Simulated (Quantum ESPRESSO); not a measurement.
**BW: equation of state with LDA**

The system is BW.

```
CELL_PARAMETERS angstrom
1.58091 -4.24112 0.00000
1.58091 4.24112 0.00000
0.00000 0.00000 3.09513
ATOMIC_POSITIONS crystal
W 0.14461 0.85539 0.25000
W 0.85539 0.14461 0.75000
B 0.43898 0.56102 0.25000
B 0.56102 0.43898 0.75000
```

The cell comes from a database or a generator and needn't be the stable form of this composition.

| Property | Result |
| --- | --- |
| Program | Quantum ESPRESSO 7.5 |
| Task | equation of state |
| Functional | LDA |
| Potentials or basis | GBRV 1.5 LDA |
| Cutoff | 762 eV |
| Density cutoff | 6095 eV |
| k mesh | 9 × 9 × 9 |
| Occupations | fermi-dirac, width 0.05 eV |
| Spin | no spin polarisation |
| Form of the LDA correlation | PZ81 |
| Mixing beta | 0.5 |
| Most SCF iterations | 120 |
| SCF threshold | 8e-10 Ry |

The equilibrium volume is 10.12 Å³/atom. The bulk modulus at fixed shape and positions is 375 GPa and the pressure derivative of the bulk modulus is 4.2.

Energy against volume, from the lowest point:
```
volume (Å³/atom)  energy (meV/atom)
           9.754              16.05
           9.961               2.63
          10.169               0.00
          10.376               7.10
          10.584              22.94
          10.791              46.65
          10.999              77.42
```

All runs of the series together: 6.9 min on 2 threads of Arm Neoverse V2 (shared host).

Caveat: the cell was scaled at fixed shape and fractional positions, which overstates the stiffness of a crystal with free parameters, most of all of layers and chains. Spin-orbit coupling is left out, which matters for the levels of W.
